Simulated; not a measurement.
## Moment against volume in GdB2 (P6/mmm)

```
Gd B
1.0
     3.31500    0.00000    0.00000
    -1.65750    2.87087    0.00000
     0.00000    0.00000    3.93600
Gd B
1 2
Direct
  0.00000 0.00000 0.00000
  0.33333 0.66667 0.50000
  0.66667 0.33333 0.50000
```

The reference geometry is a structure as deposited in COD; nothing is relaxed.

Common settings: PBE, 12×12×9 k mesh, Fermi–Dirac smearing of 0.03 eV. PAW means the program on its default frozen-core files; LAPW is all-electron LAPW. Site moments are integrated in spheres about the atoms, whose radii differ between the methods. Start moments of the first PAW run (μB): Gd1 7.

The cell shown is scaled evenly to other volumes, and every spin-polarised run starts from the same moments.

The search for lower states is left at its default.

```csv
V/V₀,Å³/atom,M PAW (μB/cell),M LAPW (μB/cell),"largest site moment, PAW (μB)",P PAW (GPa),P LAPW (GPa),"F − F(unpolarised), PAW (meV/atom)"
0.66,8.24,6.93,6.93,6.68,120.9,120.9,-1954
0.74,9.24,7.05,–,6.79,71.3,–,-2137
0.8,9.99,7.17,–,6.86,45.9,–,-2240
0.86,10.74,7.20,7.20,6.91,27.0,27.0,-2323
0.92,11.49,7.26,–,6.95,12.8,–,-2388
0.96,11.99,7.23,–,6.96,5.2,–,-2423
1,12.49,7.19,7.19,6.96,-1.2,-1.2,-2453
1.04,12.99,7.16,–,6.97,-6.4,–,-2476
1.1,13.73,7.15,–,6.99,-12.7,–,-2504
1.25,15.61,7.18,7.18,7.02,-22.6,-22.7,-2537
```

The moments survive down to the smallest volume, V/V₀ = 0.66 at 121 GPa, where the largest is 6.68 μB.

Question: Fit a third-order Birch–Murnaghan equation to the PAW pressures of the magnetic runs between 0.85 and 1.11 V₀. What are the zero-pressure volume and bulk modulus?

Answer: V = 12.39 Å³/atom (0.992 V₀), B = 148 GPa, B′ = 3.5, with a worst miss of 0.04 GPa. Cell shape and inner coordinates are held, so these aren't the relaxed crystal's values unless symmetry fixes them.

Without U a semilocal functional puts the f levels too near the Fermi level, which can change moments and the order of magnetic states; site and cell moments are spin moments.  Spin–orbit coupling is left out although heavy atoms are present. With open f shells a run can end in a state that isn't the lowest. The magnetic state is the one that this cell and start allow. It needn't be the compound's measured order, which may need a larger cell or be absent.

Timing: 24 timed runs behind this (inputs of 3 atoms) took 2.2 to 36 s of wall time each (median 6.7 s), on 2 threads of Arm Neoverse V1. Launch command: `dft run input.yaml --threads 2 --pin off --max-ram 6144MiB --backend cpu --events-out ev --progress --plain --runs-dir out`. The hosts were shared, and the program was a development build.
